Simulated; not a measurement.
**Si under changes of volume**

One of the cells (13.979 Å³/atom); the others are scaled copies at fixed shape and fractional positions:

```
CELL_PARAMETERS angstrom
-1.62691 1.62691 1.32033
1.62691 -1.62691 1.32033
1.62691 1.62691 -1.32033
ATOMIC_POSITIONS crystal
Si 0.00000 0.00000 0.00000
```

This isn't the form of Si at room conditions, which is diamond.

```yaml
Program: an electronic-structure code
Functional: PBE0
Potentials_or_basis: built-in PAW
Cutoff: "420 eV (not typed: the program's choice for these potentials)"
k_mesh: 6 × 6 × 6
Occupations: fermi-dirac, width 0.05 eV
Spin: no spin polarisation
```

```tsv
volume (Å³/atom)	energy over the lowest point (meV/atom)	pressure (GPa)
13.140	?	?
13.420	7.01	4.7
13.699	1.23	2.0
13.979	0.00	-0.5
14.258	2.76	-2.6
14.538	9.06	-4.5
14.818	18.43	-6.2
```

Question: What does the run at 13.140 Å³/atom give?

Answer: Energy over the lowest point 17.88 meV/atom; pressure 7.8 GPa.

Worked out: A Birch-Murnaghan fit of order 3 (a polynomial in V^(-2/3)) to the other rows has its minimum at 13.92 Å³/atom with B0 = V·E''(V) = 117 GPa and B' = 5.5 at fixed shape and positions, which overstates the stiffness. It gives 18.02 meV/atom at 13.140 Å³/atom, against the run's 17.88, and -dE/dV = 7.9 GPa, against 7.8.

Energies are extrapolated to zero smearing.

Caveats: all runs use coarse meshes; the PAW data sets come from PBE, with cores solved anew for the run's functional, which leaves a small shift of forces and pressure; the thresholds are loose for stress.

Cost: 7 timed runs behind this (PBE0 single point) took 17 to 27 s of wall time each (median 21 s), on 2 threads of Intel Xeon at 2.5 GHz (Skylake/Cascade Lake). Launch command: `dft run input.yaml --threads 2 --pin off --max-ram 5632MiB --backend cpu --events-out ev --progress --plain --runs-dir out`. The hosts were shared, so the times are rough. The program was a development build.
